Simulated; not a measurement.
MgAu: moving Mg off its site

MgAu, Pm-3m, a = 3.259 Å (as given, not relaxed at this level: -0.1 GPa). The structure is a COD entry; whether it is the stable form wasn't checked. The program: PBEsol, PAW, 420 eV, Γ-centred 14×14×14 mesh on 2 atoms, Gaussian smearing 0.15 eV; no spin polarisation.

```xyz
2
Lattice="3.2590 0.0000 0.0000 0.0000 3.2590 0.0000 0.0000 0.0000 3.2590" Properties=species:S:1:pos:R:3 pbc="T T T"
Mg    1.6295    1.6295    1.6295
Au    0.0000    0.0000    0.0000
```

Atom 1 (Mg) moves by x along the unit vector (-0.577, -0.577, -0.577), with its periodic images; all else is held. y is the free energy of the cell over the start, F the force along the path summed over the moved atoms. Symmetry makes y even in x.

| x (Å) | y (meV) | F (eV/Å) |
| --- | --- | --- |
| -0.3000 | ? | ? |
| -0.1500 | 38.4 | 0.53 |
| 0.0000 | 0.0 | 0.00 |
| 0.0375 | 2.3 | -0.13 |
| 0.0750 | 9.4 | -0.25 |
| 0.1125 | 21.4 | -0.39 |
| 0.1875 | 61.0 | -0.68 |
| 0.2250 | 89.4 | -0.84 |
| 0.2625 | 124.2 | -1.02 |

Q: Fit y = c2 x² + c4 x⁴ to the energies of the other rows, give the force constant, and predict energy and force of the missing row.

A: Least squares on the rows shown. y = 1663.3 x² + 2021.1 x⁴. The force constant is 2 c2 = 3.33 eV/Å² (for all images moving together, not for a lone atom). With two atoms in a cubic cell this is the optical mode at Γ (in a metal it hangs on mesh and smearing): ω = 521.5 √(2 c2/μ) = 204 cm⁻¹ for μ = 21.64 u. The force −dy/dx at the missing row is 1.22 eV/Å (computed 1.22). At x = -0.3000 the fit asked for gives 166.1 meV. The run gave 166.2 meV, so the fit is 0.1 meV too low, a small miss on the scale of the series.

Spin–orbit coupling is left out, which can shift energies with elements as heavy as these.

Run times: 9 of the runs behind this (PBEsol single point; inputs of 2 atoms) needed 4 to 19 s of wall time each (median 17 s), on one thread of Arm Neoverse V2. Launch command: `dft run input.yaml --threads 1 --pin off --max-ram 2560MiB --backend cpu --events-out ev --progress --plain --runs-dir out`. The hosts were shared with other jobs. The program was a development build.
